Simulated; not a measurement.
Donors, acceptors and traps in SnO₂ (P4_2/mnm)

Plane-wave DFT, PBE, scalar-relativistic PAW potentials, cutoff 420 eV, no spin-orbit coupling; collinear spin where a cell may carry moments. Host SnO₂ (P4_2/mnm), Kohn–Sham gap 0.68 eV. Supercells of the given numbers of host atoms, atoms relaxed at the host's cell, one site and start each; cells this small leave errors of tenths of an eV. Charged cells carry image-charge and alignment terms; levels count from the valence band top.

| defect | host atoms | levels between neighbouring charges (eV) |
| --- | --- | --- |
| S on an O site (f) | 24 | (+1/0) 0.09, (0/-1) over the conduction bottom |
| O vacancy (site f) | 24 | (+2/+1) over the conduction bottom, (+1/0) over the conduction bottom |
| V on a Sn site (a) | 24 | (+1/0) over the conduction bottom, (0/-1) over the conduction bottom |
| F on an O site (f) | 48 | (+1/0) over the conduction bottom, (0/-1) over the conduction bottom |

**Question.** Which charge does each defect take with the Fermi level 0.1 eV inside either band edge, and what does it do to the carriers?

**Answer.** A charge q is lowest where E(q) + qE_F is least, so a level marks the Fermi energy at which two charges cost the same; where a level to a lower charge lies under the one before it, the charge between is skipped.
- S on an O site (f): 0 near the valence top, 0 near the conduction bottom; neutral across this gap.
- O vacancy (site f): +2 near the valence top, +2 near the conduction bottom; donor with its level within 0.2 eV of the conduction band or above it.
- V on a Sn site (a): +1 near the valence top, +1 near the conduction bottom; donor with its level within 0.2 eV of the conduction band or above it (partly filled band).
- F on an O site (f): +1 near the valence top, +1 near the conduction bottom; donor with its level within 0.2 eV of the conduction band or above it (partly filled band).

Where marked, a charge state leaves a partly filled band, of the host or of a defect level that is degenerate or spread by the small cell, so the level is doubtful. Only the charges computed compete, so others of either sign may be missing and a defect may be amphoteric. A level outside the gap means that the carrier costs less in a host band than on the defect. Shallow levels can't be resolved in cells this small, and a functional that widens the gap moves the band edges away from deep levels, so a level near an edge here may be deep in the real crystal. Semilocal functionals also spread out holes that halides and oxides trap on one or two anions, so an impurity found neutral here can still trap a hole.

Cost: about 340 core-minutes for the runs cited, on Arm Neoverse V2, Arm Neoverse V1, Arm Neoverse N1 (shared hosts).